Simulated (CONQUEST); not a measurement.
## GaSb under changes of volume

One of the cells (28.625 Å³/atom); the others are scaled copies at fixed shape and fractional positions:

```xyz
4
Lattice="4.3261 0.0000 0.0000 0.0000 4.3261 0.0000 0.0000 0.0000 6.1180" Properties=species:S:1:pos:R:3 pbc="T T T"
Sb    0.0000    2.1630    1.5295
Sb    2.1630    0.0000    4.5885
Ga    0.0000    0.0000    0.0000
Ga    2.1630    2.1630    3.0590
```

| Quantity | Value |
| --- | --- |
| Program | CONQUEST 1.3 |
| Functional | PBEsol |
| Potentials or basis | PseudoDojo NC PBEsol, DZP, grid of 48 × 48 × 60 points |
| k mesh | 6 × 6 × 5 |
| Occupations | fermi-dirac, width 0.05 eV |
| Spin | no spin polarisation |

```tsv
volume (Å³/atom)	energy over the lowest point (meV/atom)	pressure (GPa)	gap on the mesh (eV)
26.907	20.08	4.0	0.48
27.480	8.64	2.5	0.31
28.052	2.20	1.2	0.15
28.625	0.00	0.1	none
29.197	1.39	-0.9	none
29.770	6.05	-1.8	none
30.342	?	?	?
```

Q: What does the run at 30.342 Å³/atom give?

A: Energy over the lowest point 14.25 meV/atom; pressure -2.7 GPa; gap on the mesh none.

Worked out: A Birch-Murnaghan fit of order 3 (a polynomial in V^(-2/3)) to the other rows has its minimum at 28.67 Å³/atom with B0 = V·E''(V) = 51 GPa and B' = 6.5. It gives 13.36 meV/atom at 30.342 Å³/atom, against the run's 14.25, and -dE/dV = -2.4 GPa, against -2.7.

Energies are extrapolated to zero smearing.

Caveats: the basis of atomic orbitals isn't converged, which shifts pressures, moduli and gaps; the run breaks the cell's symmetry a little; spin-orbit coupling is left out, which moves the levels of the heavy elements (some runs); an odd mesh through Γ misses points on the zone boundary, where band edges often lie (some runs).

A gap of «none» marks a metal or a gap under the smearing width.

Time and hardware: 7 timed runs behind this (PBEsol equation of state) needed 66 to 76 s of wall time each (median 74 s), on one thread of AMD EPYC 7R43 (Zen 3). Launch command: `OMP_NUM_THREADS=1 Conquest`. The hosts were shared with other jobs.
